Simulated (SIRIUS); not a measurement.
# K2Se (Fm-3m) in SIRIUS: equation of state, part 2 of 2

SIRIUS 7.12.0.

### Step 3. Equation of state, PBEsol, 36.18 Å³/atom (volume scaled by 0.96)

Contents of sirius.json:

```json
{
  "control": {
    "processing_unit": "cpu",
    "std_evp_solver_name": "lapack",
    "gen_evp_solver_name": "lapack",
    "verbosity": 2,
    "print_forces": false,
    "ortho_rf": true,
    "use_second_variation": true,
    "rmt_max": 3.0,
    "num_bands_to_print": 24,
    "save_wf": true
  },
  "parameters": {
    "electronic_structure_method": "full_potential_lapwlo",
    "xc_functionals": ["XC_GGA_X_PBE_SOL", "XC_GGA_C_PBE_SOL"],
    "core_relativity": "dirac",
    "valence_relativity": "iora",
    "num_fv_states": 28,
    "smearing": "fermi_dirac",
    "smearing_width": 0.0018374661,
    "pw_cutoff": 20,
    "gk_cutoff": 3.5,
    "lmax_apw": 10,
    "lmax_rho": 8,
    "lmax_pot": 8,
    "num_mag_dims": 0,
    "auto_rmt": 0,
    "ngridk": [6, 6, 6],
    "shiftk": [0, 0, 0],
    "num_dft_iter": 80,
    "energy_tol": 1e-07,
    "density_tol": 1e-05,
    "use_symmetry": true
  },
  "settings": {"tol_ne": 1e-10},
  "iterative_solver": {"type": "exact"},
  "mixer": {"type": "anderson", "beta": 0.5, "max_history": 8},
  "unit_cell": {
    "lattice_vectors": [[0.0, 7.1547464601, 7.1547464601], [7.1547464601, 0.0, 7.1547464601], [7.1547464601, 7.1547464601, 0.0]],
    "atom_types": ["K", "Se"],
    "atom_files": {"K": "K.json", "Se": "Se.json"},
    "atoms": {"K": [[0.75, 0.75, 0.75], [0.25, 0.25, 0.25]], "Se": [[0.0, 0.0, 0.0]]}
  }
}
```

Contents of K.json:

```json
{
  "name": "potassium",
  "symbol": "K",
  "number": 19,
  "mass": 39.0983,
  "rmin": 1e-06,
  "rmt": 2.4,
  "nrmt": 800,
  "rinf": 22.7,
  "core": "1s2s2p",
  "valence": [
    {"basis": [{"enu": -0.16, "dme": 0, "n": 0, "auto": 0}, {"enu": -0.16, "dme": 1, "n": 0, "auto": 0}]},
    {"l": 0, "n": 1, "basis": [{"enu": -0.06, "dme": 0, "n": 0, "auto": 0}]},
    {"l": 1, "n": 2, "basis": [{"enu": -0.06, "dme": 0, "n": 0, "auto": 0}]},
    {"l": 2, "n": 3, "basis": [{"enu": -0.06, "dme": 0, "n": 0, "auto": 0}]},
    {"l": 3, "n": 4, "basis": [{"enu": -0.06, "dme": 0, "n": 0, "auto": 0}]}
  ],
  "lo": [
    {"l": 0, "basis": [{"enu": -0.06, "dme": 0, "n": 0, "auto": 0}, {"enu": -0.06, "dme": 1, "n": 0, "auto": 0}]},
    {
      "l": 0,
      "basis": [{"enu": -1.2626, "dme": 0, "n": 3, "auto": 1}, {"enu": -1.2626, "dme": 1, "n": 3, "auto": 1}]
    },
    {
      "l": 0,
      "basis": [{"enu": -1.2626, "dme": 1, "n": 3, "auto": 1}, {"enu": -0.06, "dme": 0, "n": 0, "auto": 0}]
    },
    {
      "l": 0,
      "basis": [{"enu": -0.06, "dme": 0, "n": 0, "auto": 0}, {"enu": 2.7178, "dme": 0, "n": 0, "auto": 0}]
    },
    {"l": 1, "basis": [{"enu": -0.06, "dme": 0, "n": 0, "auto": 0}, {"enu": -0.06, "dme": 1, "n": 0, "auto": 0}]},
    {
      "l": 1,
      "basis": [{"enu": -0.6634, "dme": 0, "n": 3, "auto": 1}, {"enu": -0.6634, "dme": 1, "n": 3, "auto": 1}]
    },
    {
      "l": 1,
      "basis": [{"enu": -0.6634, "dme": 1, "n": 3, "auto": 1}, {"enu": -0.06, "dme": 0, "n": 0, "auto": 0}]
    },
    {
      "l": 1,
      "basis": [{"enu": -0.06, "dme": 0, "n": 0, "auto": 0}, {"enu": 3.1344, "dme": 0, "n": 0, "auto": 0}]
    },
    {"l": 2, "basis": [{"enu": -0.06, "dme": 0, "n": 0, "auto": 0}, {"enu": -0.06, "dme": 1, "n": 0, "auto": 0}]},
    {"l": 2, "basis": [{"enu": -0.06, "dme": 1, "n": 0, "auto": 0}, {"enu": -0.06, "dme": 2, "n": 0, "auto": 0}]},
    {
      "l": 2,
      "basis": [{"enu": -0.06, "dme": 0, "n": 0, "auto": 0}, {"enu": 2.6483, "dme": 0, "n": 0, "auto": 0}]
    },
    {"l": 3, "basis": [{"enu": -0.06, "dme": 0, "n": 0, "auto": 0}, {"enu": -0.06, "dme": 1, "n": 0, "auto": 0}]}
  ],
  "free_atom": [... radial grid and density of the free atom, the start of the SCF ...]
}
```

Contents of Se.json:

```json
{
  "name": "selenium",
  "symbol": "Se",
  "number": 34,
  "mass": 78.96,
  "rmin": 1e-06,
  "rmt": 2.4,
  "nrmt": 800,
  "rinf": 13.6,
  "core": "1s2s2p3s",
  "valence": [
    {"basis": [{"enu": -0.16, "dme": 0, "n": 0, "auto": 0}, {"enu": -0.16, "dme": 1, "n": 0, "auto": 0}]},
    {"l": 0, "n": 1, "basis": [{"enu": -0.2084, "dme": 0, "n": 0, "auto": 0}]},
    {"l": 1, "n": 2, "basis": [{"enu": -0.06, "dme": 0, "n": 0, "auto": 0}]},
    {"l": 2, "n": 3, "basis": [{"enu": -0.06, "dme": 0, "n": 0, "auto": 0}]},
    {"l": 3, "n": 4, "basis": [{"enu": -0.06, "dme": 0, "n": 0, "auto": 0}]}
  ],
  "lo": [
    {
      "l": 0,
      "basis": [{"enu": -0.2084, "dme": 0, "n": 0, "auto": 0}, {"enu": -0.2084, "dme": 1, "n": 0, "auto": 0}]
    },
    {
      "l": 0,
      "basis": [{"enu": -0.2084, "dme": 1, "n": 0, "auto": 0}, {"enu": -0.2084, "dme": 2, "n": 0, "auto": 0}]
    },
    {
      "l": 0,
      "basis": [{"enu": -0.2084, "dme": 0, "n": 0, "auto": 0}, {"enu": 1.875, "dme": 0, "n": 0, "auto": 0}]
    },
    {"l": 1, "basis": [{"enu": -0.06, "dme": 0, "n": 0, "auto": 0}, {"enu": -0.06, "dme": 1, "n": 0, "auto": 0}]},
    {
      "l": 1,
      "basis": [{"enu": -5.4206, "dme": 0, "n": 3, "auto": 1}, {"enu": -5.4206, "dme": 1, "n": 3, "auto": 1}]
    },
    {
      "l": 1,
      "basis": [{"enu": -5.4206, "dme": 1, "n": 3, "auto": 1}, {"enu": -0.06, "dme": 0, "n": 0, "auto": 0}]
    },
    {
      "l": 1,
      "basis": [{"enu": -0.06, "dme": 0, "n": 0, "auto": 0}, {"enu": 3.1344, "dme": 0, "n": 0, "auto": 0}]
    },
    {"l": 2, "basis": [{"enu": -0.06, "dme": 0, "n": 0, "auto": 0}, {"enu": -0.06, "dme": 1, "n": 0, "auto": 0}]},
    {
      "l": 2,
      "basis": [{"enu": -1.7795, "dme": 0, "n": 3, "auto": 1}, {"enu": -1.7795, "dme": 1, "n": 3, "auto": 1}]
    },
    {
      "l": 2,
      "basis": [{"enu": -1.7795, "dme": 1, "n": 3, "auto": 1}, {"enu": -0.06, "dme": 0, "n": 0, "auto": 0}]
    },
    {
      "l": 2,
      "basis": [{"enu": -0.06, "dme": 0, "n": 0, "auto": 0}, {"enu": 3.5511, "dme": 0, "n": 0, "auto": 0}]
    },
    {"l": 3, "basis": [{"enu": -0.06, "dme": 0, "n": 0, "auto": 0}, {"enu": -0.06, "dme": 1, "n": 0, "auto": 0}]},
    {
      "l": 3,
      "basis": [{"enu": -0.06, "dme": 0, "n": 0, "auto": 0}, {"enu": 2.9608, "dme": 0, "n": 0, "auto": 0}]
    }
  ],
  "free_atom": [... radial grid and density of the free atom, the start of the SCF ...]
}
```

Contents of sirius_start.json:

```json
{
  "control": {
    "processing_unit": "cpu",
    "std_evp_solver_name": "lapack",
    "gen_evp_solver_name": "lapack",
    "verbosity": 1,
    "print_forces": false,
    "ortho_rf": true,
    "use_second_variation": true,
    "rmt_max": 3.0,
    "num_bands_to_print": 24,
    "save_wf": false
  },
  "parameters": {
    "electronic_structure_method": "full_potential_lapwlo",
    "xc_functionals": ["XC_LDA_X", "XC_LDA_C_PW"],
    "core_relativity": "dirac",
    "valence_relativity": "iora",
    "num_fv_states": 28,
    "smearing": "fermi_dirac",
    "smearing_width": 0.0055123983,
    "pw_cutoff": 20,
    "gk_cutoff": 2.8,
    "lmax_apw": 10,
    "lmax_rho": 8,
    "lmax_pot": 8,
    "num_mag_dims": 0,
    "auto_rmt": 0,
    "ngridk": [2, 2, 2],
    "shiftk": [0, 0, 0],
    "num_dft_iter": 30,
    "energy_tol": 0.01,
    "density_tol": 0.05,
    "use_symmetry": true
  },
  "settings": {"tol_ne": 1e-10},
  "iterative_solver": {"type": "exact"},
  "mixer": {"type": "anderson", "beta": 0.5, "max_history": 8},
  "unit_cell": {
    "lattice_vectors": [[0.0, 7.1547464601, 7.1547464601], [7.1547464601, 0.0, 7.1547464601], [7.1547464601, 7.1547464601, 0.0]],
    "atom_types": ["K", "Se"],
    "atom_files": {"K": "K.json", "Se": "Se.json"},
    "atoms": {"K": [[0.75, 0.75, 0.75], [0.25, 0.25, 0.25]], "Se": [[0.0, 0.0, 0.0]]}
  }
}
```

Potentials or basis: all-electron FP-LAPW, apw+lo standard.

Run with:

```bash
$ OMP_NUM_THREADS=1 sirius.scf --input=sirius_start.json --output=start.json
$ OMP_NUM_THREADS=1 sirius.scf --input=sirius.json --output=output.json --task=1
```

Run time: 96 s. Hardware: 1 thread of Arm Neoverse V2, shared host; peak memory 0.7 GiB.

The run converged. Its results:

```yaml
Free_energy: -98813.9474 eV
Band_gap_on_the_k_mesh: 2.14 eV, indirect (least direct gap 2.31 eV)
All_electrons_inside_the_program's_atomic_spheres: Se 32.50; K 17.60 (radii K 2.4, Se 2.4 bohr)
```

### Step 4. Equation of state, PBEsol, 36.94 Å³/atom (volume scaled by 0.98)

sirius.json: that of step 3 with these lines changed.

```diff
@@ -39,3 +39,3 @@
   "unit_cell": {
-    "lattice_vectors": [[0.0, 7.1547464601, 7.1547464601], [7.1547464601, 0.0, 7.1547464601], [7.1547464601, 7.1547464601, 0.0]],
+    "lattice_vectors": [[0.0, 7.2040910985, 7.2040910985], [7.2040910985, 0.0, 7.2040910985], [7.2040910985, 7.2040910985, 0.0]],
     "atom_types": ["K", "Se"],
```

K.json is that of step 3.

Se.json is that of step 3.

sirius_start.json: that of step 3 with these lines changed.

```diff
@@ -39,3 +39,3 @@
   "unit_cell": {
-    "lattice_vectors": [[0.0, 7.1547464601, 7.1547464601], [7.1547464601, 0.0, 7.1547464601], [7.1547464601, 7.1547464601, 0.0]],
+    "lattice_vectors": [[0.0, 7.2040910985, 7.2040910985], [7.2040910985, 0.0, 7.2040910985], [7.2040910985, 7.2040910985, 0.0]],
     "atom_types": ["K", "Se"],
```

Run with:

```bash
$ OMP_NUM_THREADS=1 sirius.scf --input=sirius_start.json --output=start.json
$ OMP_NUM_THREADS=1 sirius.scf --input=sirius.json --output=output.json --task=1
```

Run time: 1.7 min. Hardware: 1 thread of Arm Neoverse V2, shared host; peak memory 0.71 GiB.

Results (log left out):

- Free energy: -98813.9485 eV
- Band gap on the k mesh: 2.10 eV, indirect (least direct gap 2.25 eV)
- All electrons inside the program's atomic spheres: Se 32.49; K 17.60 (radii K 2.4, Se 2.4 bohr)

### Step 5. Equation of state, PBEsol, 38.44 Å³/atom (volume scaled by 1.02)

sirius.json: that of step 4 with these lines changed.

```diff
@@ -39,3 +39,3 @@
   "unit_cell": {
-    "lattice_vectors": [[0.0, 7.2040910985, 7.2040910985], [7.2040910985, 0.0, 7.2040910985], [7.2040910985, 7.2040910985, 0.0]],
+    "lattice_vectors": [[0.0, 7.300801848, 7.300801848], [7.300801848, 0.0, 7.300801848], [7.300801848, 7.300801848, 0.0]],
     "atom_types": ["K", "Se"],
```

Contents of K.json:

```json
{
  "name": "potassium",
  "symbol": "K",
  "number": 19,
  "mass": 39.0983,
  "rmin": 1e-06,
  "rmt": 2.4,
  "nrmt": 800,
  "rinf": 22.7,
  "core": "1s2s2p",
  "valence": [
    {"basis": [{"enu": -0.17, "dme": 0, "n": 0, "auto": 0}, {"enu": -0.17, "dme": 1, "n": 0, "auto": 0}]},
    {"l": 0, "n": 1, "basis": [{"enu": -0.07, "dme": 0, "n": 0, "auto": 0}]},
    {"l": 1, "n": 2, "basis": [{"enu": -0.07, "dme": 0, "n": 0, "auto": 0}]},
    {"l": 2, "n": 3, "basis": [{"enu": -0.07, "dme": 0, "n": 0, "auto": 0}]},
    {"l": 3, "n": 4, "basis": [{"enu": -0.07, "dme": 0, "n": 0, "auto": 0}]}
  ],
  "lo": [
    {"l": 0, "basis": [{"enu": -0.07, "dme": 0, "n": 0, "auto": 0}, {"enu": -0.07, "dme": 1, "n": 0, "auto": 0}]},
    {
      "l": 0,
      "basis": [{"enu": -1.2726, "dme": 0, "n": 3, "auto": 1}, {"enu": -1.2726, "dme": 1, "n": 3, "auto": 1}]
    },
    {
      "l": 0,
      "basis": [{"enu": -1.2726, "dme": 1, "n": 3, "auto": 1}, {"enu": -0.07, "dme": 0, "n": 0, "auto": 0}]
    },
    {
      "l": 0,
      "basis": [{"enu": -0.07, "dme": 0, "n": 0, "auto": 0}, {"enu": 2.7078, "dme": 0, "n": 0, "auto": 0}]
    },
    {"l": 1, "basis": [{"enu": -0.07, "dme": 0, "n": 0, "auto": 0}, {"enu": -0.07, "dme": 1, "n": 0, "auto": 0}]},
    {
      "l": 1,
      "basis": [{"enu": -0.6734, "dme": 0, "n": 3, "auto": 1}, {"enu": -0.6734, "dme": 1, "n": 3, "auto": 1}]
    },
    {
      "l": 1,
      "basis": [{"enu": -0.6734, "dme": 1, "n": 3, "auto": 1}, {"enu": -0.07, "dme": 0, "n": 0, "auto": 0}]
    },
    {
      "l": 1,
      "basis": [{"enu": -0.07, "dme": 0, "n": 0, "auto": 0}, {"enu": 3.1244, "dme": 0, "n": 0, "auto": 0}]
    },
    {"l": 2, "basis": [{"enu": -0.07, "dme": 0, "n": 0, "auto": 0}, {"enu": -0.07, "dme": 1, "n": 0, "auto": 0}]},
    {"l": 2, "basis": [{"enu": -0.07, "dme": 1, "n": 0, "auto": 0}, {"enu": -0.07, "dme": 2, "n": 0, "auto": 0}]},
    {
      "l": 2,
      "basis": [{"enu": -0.07, "dme": 0, "n": 0, "auto": 0}, {"enu": 2.6383, "dme": 0, "n": 0, "auto": 0}]
    },
    {"l": 3, "basis": [{"enu": -0.07, "dme": 0, "n": 0, "auto": 0}, {"enu": -0.07, "dme": 1, "n": 0, "auto": 0}]}
  ],
  "free_atom": [... radial grid and density of the free atom, the start of the SCF ...]
}
```

Contents of Se.json:

```json
{
  "name": "selenium",
  "symbol": "Se",
  "number": 34,
  "mass": 78.96,
  "rmin": 1e-06,
  "rmt": 2.4,
  "nrmt": 800,
  "rinf": 13.6,
  "core": "1s2s2p3s",
  "valence": [
    {"basis": [{"enu": -0.17, "dme": 0, "n": 0, "auto": 0}, {"enu": -0.17, "dme": 1, "n": 0, "auto": 0}]},
    {"l": 0, "n": 1, "basis": [{"enu": -0.2183, "dme": 0, "n": 0, "auto": 0}]},
    {"l": 1, "n": 2, "basis": [{"enu": -0.07, "dme": 0, "n": 0, "auto": 0}]},
    {"l": 2, "n": 3, "basis": [{"enu": -0.07, "dme": 0, "n": 0, "auto": 0}]},
    {"l": 3, "n": 4, "basis": [{"enu": -0.07, "dme": 0, "n": 0, "auto": 0}]}
  ],
  "lo": [
    {
      "l": 0,
      "basis": [{"enu": -0.2183, "dme": 0, "n": 0, "auto": 0}, {"enu": -0.2183, "dme": 1, "n": 0, "auto": 0}]
    },
    {
      "l": 0,
      "basis": [{"enu": -0.2183, "dme": 1, "n": 0, "auto": 0}, {"enu": -0.2183, "dme": 2, "n": 0, "auto": 0}]
    },
    {
      "l": 0,
      "basis": [{"enu": -0.2183, "dme": 0, "n": 0, "auto": 0}, {"enu": 1.865, "dme": 0, "n": 0, "auto": 0}]
    },
    {"l": 1, "basis": [{"enu": -0.07, "dme": 0, "n": 0, "auto": 0}, {"enu": -0.07, "dme": 1, "n": 0, "auto": 0}]},
    {
      "l": 1,
      "basis": [{"enu": -5.4306, "dme": 0, "n": 3, "auto": 1}, {"enu": -5.4306, "dme": 1, "n": 3, "auto": 1}]
    },
    {
      "l": 1,
      "basis": [{"enu": -5.4306, "dme": 1, "n": 3, "auto": 1}, {"enu": -0.07, "dme": 0, "n": 0, "auto": 0}]
    },
    {
      "l": 1,
      "basis": [{"enu": -0.07, "dme": 0, "n": 0, "auto": 0}, {"enu": 3.1244, "dme": 0, "n": 0, "auto": 0}]
    },
    {"l": 2, "basis": [{"enu": -0.07, "dme": 0, "n": 0, "auto": 0}, {"enu": -0.07, "dme": 1, "n": 0, "auto": 0}]},
    {
      "l": 2,
      "basis": [{"enu": -1.7895, "dme": 0, "n": 3, "auto": 1}, {"enu": -1.7895, "dme": 1, "n": 3, "auto": 1}]
    },
    {
      "l": 2,
      "basis": [{"enu": -1.7895, "dme": 1, "n": 3, "auto": 1}, {"enu": -0.07, "dme": 0, "n": 0, "auto": 0}]
    },
    {
      "l": 2,
      "basis": [{"enu": -0.07, "dme": 0, "n": 0, "auto": 0}, {"enu": 3.5411, "dme": 0, "n": 0, "auto": 0}]
    },
    {"l": 3, "basis": [{"enu": -0.07, "dme": 0, "n": 0, "auto": 0}, {"enu": -0.07, "dme": 1, "n": 0, "auto": 0}]},
    {
      "l": 3,
      "basis": [{"enu": -0.07, "dme": 0, "n": 0, "auto": 0}, {"enu": 2.9508, "dme": 0, "n": 0, "auto": 0}]
    }
  ],
  "free_atom": [... radial grid and density of the free atom, the start of the SCF ...]
}
```

sirius_start.json: that of step 4 with these lines changed.

```diff
@@ -39,3 +39,3 @@
   "unit_cell": {
-    "lattice_vectors": [[0.0, 7.2040910985, 7.2040910985], [7.2040910985, 0.0, 7.2040910985], [7.2040910985, 7.2040910985, 0.0]],
+    "lattice_vectors": [[0.0, 7.300801848, 7.300801848], [7.300801848, 0.0, 7.300801848], [7.300801848, 7.300801848, 0.0]],
     "atom_types": ["K", "Se"],
```

Run with:

```bash
$ OMP_NUM_THREADS=1 sirius.scf --input=sirius_start.json --output=start.json
$ OMP_NUM_THREADS=1 sirius.scf --input=sirius.json --output=output.json --task=1
```

Wall time 1.7 min (1 thread of Arm Neoverse V2, shared host); peak memory 0.71 GiB.

Results (log left out):

- Free energy: -98813.9370 eV
- Band gap on the k mesh: 2.02 eV, indirect (least direct gap 2.14 eV)
- All electrons inside the program's atomic spheres: Se 32.48; K 17.59 (radii K 2.4, Se 2.4 bohr)

### Step 6. Equation of state, PBEsol, 39.20 Å³/atom (volume scaled by 1.04)

sirius.json: that of step 5 with these lines changed.

```diff
@@ -39,3 +39,3 @@
   "unit_cell": {
-    "lattice_vectors": [[0.0, 7.300801848, 7.300801848], [7.300801848, 0.0, 7.300801848], [7.300801848, 7.300801848, 0.0]],
+    "lattice_vectors": [[0.0, 7.3482109807, 7.3482109807], [7.3482109807, 0.0, 7.3482109807], [7.3482109807, 7.3482109807, 0.0]],
     "atom_types": ["K", "Se"],
```

K.json is that of step 5.

Se.json is that of step 5.

sirius_start.json: that of step 5 with these lines changed.

```diff
@@ -39,3 +39,3 @@
   "unit_cell": {
-    "lattice_vectors": [[0.0, 7.300801848, 7.300801848], [7.300801848, 0.0, 7.300801848], [7.300801848, 7.300801848, 0.0]],
+    "lattice_vectors": [[0.0, 7.3482109807, 7.3482109807], [7.3482109807, 0.0, 7.3482109807], [7.3482109807, 7.3482109807, 0.0]],
     "atom_types": ["K", "Se"],
```

Potentials or basis: all-electron FP-LAPW, apw+lo standard.

Run with:

```bash
$ OMP_NUM_THREADS=1 sirius.scf --input=sirius_start.json --output=start.json
$ OMP_NUM_THREADS=1 sirius.scf --input=sirius.json --output=output.json --task=1
```

Wall time 1.7 min (1 thread of Arm Neoverse V2, shared host); peak memory 0.74 GiB.

The run converged. Its results:

| Property | Result |
| --- | --- |
| Free energy | -98813.9250 eV |
| Band gap on the k mesh | 1.98 eV, indirect (least direct gap 2.09 eV) |
| All electrons inside the program's atomic spheres | Se 32.47; K 17.59 (radii K 2.4, Se 2.4 bohr) |

### Step 7. Equation of state, PBEsol, 39.95 Å³/atom (volume scaled by 1.06)

sirius.json: that of step 6 with these lines changed.

```diff
@@ -39,3 +39,3 @@
   "unit_cell": {
-    "lattice_vectors": [[0.0, 7.3482109807, 7.3482109807], [7.3482109807, 0.0, 7.3482109807], [7.3482109807, 7.3482109807, 0.0]],
+    "lattice_vectors": [[0.0, 7.3950161342, 7.3950161342], [7.3950161342, 0.0, 7.3950161342], [7.3950161342, 7.3950161342, 0.0]],
     "atom_types": ["K", "Se"],
```

K.json is that of step 6.

Se.json is that of step 6.

sirius_start.json: that of step 6 with these lines changed.

```diff
@@ -39,3 +39,3 @@
   "unit_cell": {
-    "lattice_vectors": [[0.0, 7.3482109807, 7.3482109807], [7.3482109807, 0.0, 7.3482109807], [7.3482109807, 7.3482109807, 0.0]],
+    "lattice_vectors": [[0.0, 7.3950161342, 7.3950161342], [7.3950161342, 0.0, 7.3950161342], [7.3950161342, 7.3950161342, 0.0]],
     "atom_types": ["K", "Se"],
```

Run with:

```bash
$ OMP_NUM_THREADS=1 sirius.scf --input=sirius_start.json --output=start.json
$ OMP_NUM_THREADS=1 sirius.scf --input=sirius.json --output=output.json --task=1
```

Wall time 1.7 min (1 thread of Arm Neoverse V2, shared host); peak memory 0.74 GiB.

It converged, with:

```yaml
Free_energy: -98813.9094 eV
Band_gap_on_the_k_mesh: 1.94 eV, indirect (least direct gap 2.03 eV)
All_electrons_inside_the_program's_atomic_spheres: Se 32.46; K 17.59 (radii K 2.4, Se 2.4 bohr)
```

### Step 8. Equation of state, PBEsol

Potentials or basis: all-electron FP-LAPW, apw+lo standard.

No new run: the results of the series are fitted here.

What came out:

| Quantity | Value |
| --- | --- |
| Equilibrium volume | 36.75 Å³/atom |
| Bulk modulus | 17.2 GPa |
| Pressure derivative of the bulk modulus | 3.8 (rough: it moves with the points fitted) |

Energy against volume, from the lowest point:
```
volume (Å³/atom)  energy (meV/atom)
          35.428               2.62
          36.182               0.36
          36.936               0.00
          37.690               1.14
          38.444               3.82
          39.197               7.81
          39.951              13.04
```
